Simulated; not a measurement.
**InRh: the effect of functional**

Crystal: InRh.

```
In Rh
1.0
     3.17455    0.00000    0.00000
     0.00000    3.17455    0.00000
     0.00000    0.00000    3.17455
In Rh
1 1
Direct
  0.50000 0.50000 0.50000
  0.00000 0.00000 0.00000
```

The cell isn't the ideal one: volume scaled by 0.98.

Alike in all runs:

| Quantity | Value |
| --- | --- |
| Program | unnamed code |
| Task | single point |
| Potentials or basis | built-in PAW |
| k mesh | 8 × 8 × 8 |
| Occupations | fermi-dirac, width 0.05 eV |
| Spin | no spin polarisation |

```tsv
functional	cutoff	pressure (GPa)
LDA	420 eV (not typed: the program's choice for these potentials)	-2.5
PBEsol	420 eV (not typed: the program's choice for these potentials)	?
r2SCAN	500 eV (not typed: the program's choice for these potentials)	5.1
```

Question: What does the run with functional PBEsol give?

Answer: Pressure 2.4 GPa.

Caveats: the PAW data sets come from PBE, with cores solved anew for the run's functional, which leaves a small shift of forces and pressure.

Wall-clock times with 2 atoms in the input: LDA single point, 3.7 s; PBEsol single point, 4 s; r2SCAN single point, 7 s. They ran on 2 threads of Intel Xeon at 2.5 GHz (Skylake/Cascade Lake). The times give a sense of scale, and aren't a controlled comparison. The hosts were shared with other jobs. The program was a development build.
